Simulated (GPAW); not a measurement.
SrFeO3:

```
CELL_PARAMETERS angstrom
3.82881 0.00000 0.00000
0.00000 3.82881 0.00000
0.00000 0.00000 3.82881
ATOMIC_POSITIONS crystal
Sr 0.00000 0.00000 0.00000
Fe 0.50000 0.50000 0.50000
O 0.50000 0.50000 0.00000
O 0.50000 0.00000 0.50000
O 0.00000 0.50000 0.50000
```

The cell is a database's computed one.

- Program: GPAW 26.7.0
- Task: relaxation of cell and atoms
- Functional: PBEsol
- Dispersion: D3(BJ)+ATM
- Potentials or basis: PAW data sets generated in the run's folder for this functional
- Cutoff: 800 eV
- Basis: pw
- k mesh: 5 × 5 × 5
- Occupations: fermi-dirac, width 0.05 eV
- Spin: collinear spin, ferromagnetic start
- Starting moments: [0.0, 3.0, 0.0, 0.0, 0.0] μB

At the start: pressure -7.2 GPa; volume 11.23 Å³/atom.

Where does the relaxation end?

Over 4 steps the energy falls by 10.2 meV/atom and the volume is 10.77 Å³/atom (-4.1 %); space group Pm-3m (No. 221, to 0.05 Å); moment 3.09 μB per cell.

Step by step:
| step | energy change (eV) | largest force (eV/Å) | pressure (GPa) | volume (Å³) |
| --- | --- | --- | --- | --- |
| 1 | 0.0000 | 0.0000 | -7.23 | 56.13 |
| 2 | -0.0100 | 0.0000 | -6.56 | 55.89 |
| 3 | -0.0505 | 0.0000 | 0.60 | 53.66 |
| 4 | -0.0509 | 0.0000 | -0.04 | 53.84 |

Final structure:
```yaml
crystal:
  lattice:
    - [3.77595, 0.00000, 0.00000]
    - [0.00000, 3.77595, 0.00000]
    - [0.00000, 0.00000, 3.77595]
  atoms:
    - { symbol: Sr, position: [0.00000, 0.00000, 0.00000] }
    - { symbol: Fe, position: [0.50000, 0.50000, 0.50000] }
    - { symbol: O, position: [0.50000, 0.50000, 0.00000] }
    - { symbol: O, position: [0.50000, 0.00000, 0.50000] }
    - { symbol: O, position: [0.00000, 0.50000, 0.50000] }
```

Caveat: each step starts from the last one's moments, so a moment once lost doesn't come back; the real-space grid changes only in steps as the cell moves; a cell with one magnetic atom can't hold antiferromagnetic order, which such compounds often take; pairwise dispersion overbinds metals, which lowers pressure and volume.

Time and hardware: the GPAW run behind this (5 atoms in its input) took 64 s of wall time on one thread of AMD EPYC 9R45 (Zen 5). The host was shared with other jobs, which can slow a run.
